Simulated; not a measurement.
Mo2N: a faulty run and its cure

Intended: Mo2N, r2SCAN, plane waves and PAW. The input:

```yaml
crystal:
  lattice:
    - [1.4407811828, 0.8318354038, 5.0020960731]
    - [-1.4407811828, 0.8318354038, 5.0020960731]
    - [0.0, -1.6636708075, 5.0020960731]
  atoms:
    - { symbol: Mo, position: [0.24289148, 0.24289148, 0.24289148] }
    - { symbol: Mo, position: [0.75710852, 0.75710852, 0.75710852] }
    - { symbol: "N", position: [0.0, 0.0, 0.0] }
basis:
  ecutwfc: 500
kpoints:
  mp_grid: { grid: [1, 1, 1] }
hamiltonian:
  xc: r2scan
scf:
  occupations: { method: gaussian, width: 0.1 }
output:
  forces: true
  stress: true
  eigenvalues: true
```

Command:

```bash
dft run input.yaml --threads 1 --pin off --max-ram 2560MiB --backend cpu --events-out ev --progress --plain --runs-dir out
```

Output, shortened (HF is the Harris–Foulkes energy, dr2 the density residual in eV):

```text
Crystal: 3 atoms, lattice volume = 35.970 Å³
Basis set: ecut = 500 eV, 895 PW (Γ), FFT grids on a1−a3, a2−a3, a3, exchange–correlation on 96×96×160 points (64 copies of the dense FFT grid, shifted against one another)
Bands: 21, of which v1, the nominal top of the filled ones, is band 17 counted from 1 (16 counted from 0)
Symmetry: 12 space group operations
Space group: R-3m (ITA 166), of the structure as read, at distance tolerance 3.3e-5 Å
k-points: 1
PAW frozen core: Mo, regenerated for the run's functional (the file was generated under x = pbe(κ = 0.804, μ = 0.2195), c = pbe(β = 0.0667))
PAW frozen core: N, regenerated for the run's functional (the file was generated under x = pbe(κ = 0.804, μ = 0.2195), c = pbe(β = 0.0667))
Initial density: superposition of atomic densities, corrected by the library's trained network
SCF iter   1: HF=-10314.733393 eV  Δρ=8.52e-2  dr2=1.56e0  dr2_τ=2.66e-1
SCF iter   2: HF=-10315.485903 eV  Δρ=6.20e-2  dr2=1.77e0  dr2_τ=1.42e-1
SCF iter   3: HF=-10315.426688 eV  Δρ=4.69e-2  dr2=1.15e0  dr2_τ=9.28e-2
SCF iter   4: HF=-10315.320982 eV  Δρ=1.45e-2  dr2=5.83e-2  dr2_τ=1.44e-3
   ...
SCF iter   7: HF=-10315.324437 eV  Δρ=1.28e-4  dr2=3.68e-6  dr2_τ=4.70e-7
SCF iter   8: HF=-10315.324439 eV  Δρ=2.25e-5  dr2=1.03e-7  dr2_τ=1.48e-8
SCF iter   9: F=-10315.324439 eV  HF=-10315.324439 eV  Δρ=4.54e-6  dr2=5.63e-9  dr2_τ=1.32e-9
SCF 1 converged in 9 iterations: F = -10315.324439 eV  dr2 = 5.63e-9
SCF converged after 9 iterations
Free energy (F): -10315.324439 eV
E sigma→0 (E₀):  -10315.296229 eV
Entropy (-TS):   -0.056419 eV (-18.806 meV/atom)
Fermi energy:    20.452762 eV
--- Forces (eV/Å), atoms counted from 1 ---
  atom   1  Mo    -0.00000000     0.00000000     8.73050623
  atom   2  Mo    -0.00000000    -0.00000000    -8.73050623
  atom   3  N      0.00000000     0.00000000     0.00000000
--- Stress (GPa, compression-positive) ---
      102.768619       0.000000      -0.000000
       -0.000000     102.768619      -0.000000
        0.000000      -0.000000     -10.280696
  P = ⅓ Tr σ = 65.0855 GPa (650.855 kbar)
```

Problem. The run converged, but its numbers aren't those of the intended crystal and state. Why?

Solution. The fault is one k-point for a metal. One point can't sample a Fermi surface. The cure is a converged mesh.

Mended input, as a difference:

```diff
 kpoints:
-  mp_grid: { grid: [1, 1, 1] }
+  mp_grid: { grid: [18, 18, 18] }
```

The mended run converges, with a pressure of -0.94 GPa, a largest force of 0.013 eV/Å, no gap. The faulty run's energy lay 1.87 eV per atom higher.

The mended run took 47 s on 1 thread of Intel(R) Xeon(R) Platinum 8259CL CPU @ 2.50GHz (Skylake/Cascade Lake), on a shared host, peak memory 0.82 GiB.